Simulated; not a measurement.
## CaSi2: what symmetry allows forces and stress to be

```xyz
3
Lattice="1.8418 1.0633 5.3824 -1.8418 1.0633 5.3824 0.0000 -2.1267 5.3824" Properties=species:S:1:pos:R:3 pbc="T T T"
Ca    0.0000    0.0000    0.0000
Si    0.0000    0.0000   12.8440
Si    0.0000    0.0000    3.3033
```

The calculation used DFT PBEsol, scalar-relativistic, plane waves, PAW.

Cutoff 420 eV; k points 15×15×15 on the computed 3-atom cell (Γ-centred); Gaussian smearing, width 0.10 eV; no spin polarisation.

This distorted cell has space group R-3m, with 12 operations.

Task: Without a calculation: in which directions can each atom feel a force?

Result: A force must be left unchanged by every operation that keeps its atom in place, so it lies in the space that those operations leave fixed. Atoms that the group maps onto each other feel forces of one size.
| atom | site symmetry | operations at the site | equivalent to atom | allowed force (Cartesian) |
| --- | --- | --- | --- | --- |
| Ca1 | -3m | 12 | 1 | none |
| Si2 | 3m | 6 | 2 | along (0.00, 0.00, 1.00) |
| Si3 | 3m | 6 | 2 | along (0.00, 0.00, 1.00) |

That leaves 1 independent force component of 9. A relaxation in this cell that keeps the symmetry moves the atoms in these directions alone.

Task: And the stress tensor?

Result: It must be invariant under the point group, which leaves 2 independent components: yz, xz, xy vanish; xx = yy.

Task: Do the computed values obey this?

Result: Yes. Forces (eV/Å):
```
Ca1  0.000  0.000  0.000
Si2  0.000  0.000  1.507
Si3  0.000  0.000 -1.507
```

Stress (GPa, compression positive, xx yy zz yz xz xy): 3.32 3.32 -4.41 0.00 0.00 0.00. The program imposes the same operations on density, forces and stress, so this confirms the analysis and is no independent test of the calculation.

Timing: the PBEsol single point behind this (3 atoms in its input) needed 44 s (wall time) on one thread (processor not recorded). The command was `dft run input.yaml --threads 1 --pin off --max-ram 1331MiB --backend cpu --events-out ev --progress --plain --runs-dir out`. The program was a development build.
